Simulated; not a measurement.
# CsAu: frozen-core PAW against all-electron methods

```yaml
crystal:
  lattice:
    - [4.25800, 0.00000, 0.00000]
    - [0.00000, 4.25800, 0.00000]
    - [0.00000, 0.00000, 4.25800]
  atoms:
    - { symbol: Cs, position: [0.50000, 0.50000, 0.50000] }
    - { symbol: Au, position: [0.00000, 0.00000, 0.00000] }
```

Atom numbers follow the list: Cs1, Au2.

The cell is a measured one (Crystallography Open Database entry 1517937); the temperature and pressure of the measurement aren't taken into account, and nothing was relaxed.

No spin–orbit coupling, which matters for the heavy atoms here.

Methods: DFT, PBEsol, PAW with the program's default frozen-core files, scalar-relativistic; DFT, PBEsol, all-electron LAPW, scalar-relativistic.

For PAW: a Γ-centred 10×10×10 k mesh, Fermi–Dirac smearing of 0.05 eV, cutoff 420 eV, no spin polarisation; the PAW files were made with PBE, and the program remakes their frozen cores for this functional. LAPW targets a basis error of 0.5 meV/atom. The runs share mesh, smearing and spin set-up. Plane-wave (PAW) pressures include the program's estimate of the Pulay term.

Stress and pressure are positive in compression.

Levels count from the top of the valence band.

| quantity | PAW | LAPW |
| --- | --- | --- |
| pressure (GPa) | -0.86 | -0.86 |
| band gap (eV) | 0.890 | 0.892 |
| highest filled level at R (eV) | 0.000 | 0.000 |
| lowest empty level at R (eV) | 1.527 | 1.529 |
| highest filled level at M (eV) | -1.151 | -1.150 |
| lowest empty level at M (eV) | 3.499 | 3.502 |
| highest filled level at Γ (eV) | -2.087 | -2.085 |
| lowest empty level at Γ (eV) | 4.004 | 4.006 |

Cost: of two timed runs behind this (inputs of 2 atoms), the shorter took 9.6 s of wall time and the longer 26 s, on one thread (processor not recorded). Launch command: `dft run input.yaml --threads 1 --pin off --max-ram 2048MiB --backend cpu --events-out ev --progress --plain --runs-dir out`. The program was a development build.
